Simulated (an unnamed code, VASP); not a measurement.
## CaF2 in VASP and in the unnamed code

```
Ca F
1.0
     3.53250    0.00000    0.00000
     0.00000    4.16744    0.00000
     0.00000    0.00000    5.97778
Ca F
2 4
Direct
  0.00000 0.85503 0.20191
  0.00000 0.14497 0.70191
  0.50000 0.91036 0.48008
  0.00000 0.36682 0.35101
  0.00000 0.63318 0.85101
  0.50000 0.08964 0.98008
```

The cell comes from a database or a generator and needn't be the stable form of this composition.

Alike in both runs: task single point; functional PBEsol; dispersion D4; k mesh 8 × 7 × 5; occupations gaussian, width 0.05 eV; no spin polarisation.

|  | VASP | unnamed code |
| --- | --- | --- |
| version | VASP 6.6.1 | unnamed code |
| potentials or method | VASP PAW PBE potentials, release 64 (Ca_pv, F) | unnamed-code PAW |
| plane-wave cutoff (eV) | 500 | 420 |
| valence electrons in the cell | 44 | 48 |

```tsv
	VASP	unnamed code	unnamed code less VASP
gap on the k mesh at the Fermi level (eV)	6.14	6.16	+0.024
least direct gap on the mesh (eV)	6.51	6.54	+0.026
pressure (GPa)	-4.7	-4.2	+0.52
largest component of the traceless stress (GPa)	0.72	0.67	-0.048
rms of the force components (eV/Å)	0.044	0.043	-0.0010
dispersion energy (meV/atom)	-54.6	-54.7	-0.06
```

Atom by atom the forces differ by 0.003 eV/Å (rms over components). The functional is the same, so the differences come from potentials, cutoffs and numerics. The two sets of potentials don't hold the same shells in valence.

Caveats: the PAW data sets were made with another functional, which shifts forces and pressure a little (VASP); an odd mesh through Γ misses points on the zone boundary, where band edges often lie (VASP); odd divisions of the mesh miss points on the zone boundary, where band edges often lie, so the gap on the mesh can be too wide (unnamed code); the pressure holds a Pulay correction of +0.6 GPa for the finite cutoff (unnamed code); the PAW data sets come from PBE, with cores solved anew for the run's functional, which leaves a small shift of forces and pressure (unnamed code). PBEsol gaps usually lie below the measured ones, often by a third to a half.

Cost of the runs:

|  | VASP | unnamed code |
| --- | --- | --- |
| wall time | not given | 9.9 s |
| run on | 1 core | 2 threads |
| processor | AMD EPYC 9R45 (Zen 5) | Arm Neoverse V2 |
| launch command | `python run.py` | `dft run input.yaml --threads 2 --pin off --max-ram 5632MiB --backend cpu --events-out ev --progress --plain --runs-dir out` |

Each run was timed once on a host shared with other jobs, which can slow it. A time includes anything else that the run computed. The unnamed code was a development build.
